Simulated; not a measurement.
# Where the states of EuGa$_{2}$ lie

Space group P6/mmm (No. 191). a = 4.345 Å, b = 4.345 Å, c = 4.520 Å, α = 90.00°, β = 90.00°, γ = 120.00°
```json
{"atom": "Eu", "site": "1a", "symmetry": "6/mmm", "x": "0.0000", "y": "0.0000", "z": "0.0000"}
{"atom": "Ga", "site": "2d", "symmetry": "-6m2", "x": "0.3333", "y": "0.6667", "z": "0.5000"}
```

The runs use the primitive cell with vectors (4.345, 0.000, 0.000), (-2.172, 3.763, 0.000), (0.000, 0.000, 4.520) Å, to which the k mesh refers.

The cell is COD entry 1524294, as deposited and not checked against the literature; nothing was relaxed.

Where the f shell is localised, expect the real compound to differ from this run without U.

Other magnetic orders may lie lower; this is the state that the run reached.

No spin–orbit coupling, which matters for the heavy atoms here.

Computed with an electronic-structure code, DFT, PBE, all-electron LAPW, scalar-relativistic.

Numerical set-up: a Γ-centred 11×11×9 k mesh, Fermi–Dirac smearing of 0.05 eV, basis error target 0.5 meV/atom, spin-polarised from start moments Eu1 7 μB, ending with a cell moment of 6.96 μB.

States per eV and cell, averaged over 0.6 eV, from -5.8 to 3.6 eV, with energies (bin centres) from the Fermi level; empty bins are left out. The partial columns, the largest 3 alone, are projections on Löwdin-orthogonalised atomic shells (those that the program's projection atoms carry: the occupied ones and, for some elements, an empty d or f shell; other empty shells have no column), summed over atoms of an element and both spins. Weights on diffuse s and p shells depend on that basis and aren't pure angular character.

| E (eV) | spin-up | spin-down | Eu 4f | Ga 4p | Eu 5d |
| --- | --- | --- | --- | --- | --- |
| -5.6 | 0.29 | 0.23 | 0.00 | 0.20 | 0.08 |
| -5.0 | 0.42 | 0.44 | 0.00 | 0.35 | 0.11 |
| -4.4 | 0.27 | 0.28 | 0.00 | 0.23 | 0.07 |
| -3.8 | 0.21 | 0.21 | 0.00 | 0.18 | 0.06 |
| -3.2 | 0.31 | 0.22 | 0.00 | 0.28 | 0.07 |
| -2.6 | 0.41 | 0.34 | 0.01 | 0.48 | 0.10 |
| -2.0 | 0.77 | 0.69 | 0.03 | 1.03 | 0.19 |
| -1.4 | 0.93 | 0.74 | 0.07 | 1.16 | 0.28 |
| -0.8 | 1.50 | 0.94 | 0.38 | 1.46 | 0.48 |
| -0.2 | 11.86 | 1.08 | 10.95 | 1.16 | 0.74 |
| 0.4 | 0.74 | 0.55 | 0.15 | 0.46 | 0.64 |
| 1.0 | 0.51 | 0.59 | 0.04 | 0.31 | 0.70 |
| 1.6 | 0.34 | 0.47 | 0.03 | 0.21 | 0.38 |
| 2.2 | 1.19 | 1.00 | 0.10 | 0.63 | 0.89 |
| 2.8 | 0.98 | 0.71 | 0.09 | 0.37 | 0.85 |
| 3.4 | 1.37 | 1.30 | 0.33 | 0.44 | 1.35 |

(1) Which of the resolved shells contributes most within 0.3 eV of the Fermi level?

(2) Where is the centre of the filled Eu 4f states between -14 eV and the top of the filled states?

Results:

(1) Eu 4f, with 80 % of all states there; Ga 4p follows with 11 %.

(2) -0.31 eV from the Fermi level.

Run time: the run behind this (3 atoms in its input) took 4.1 min of wall time on one thread (processor not recorded). The program was a development build.
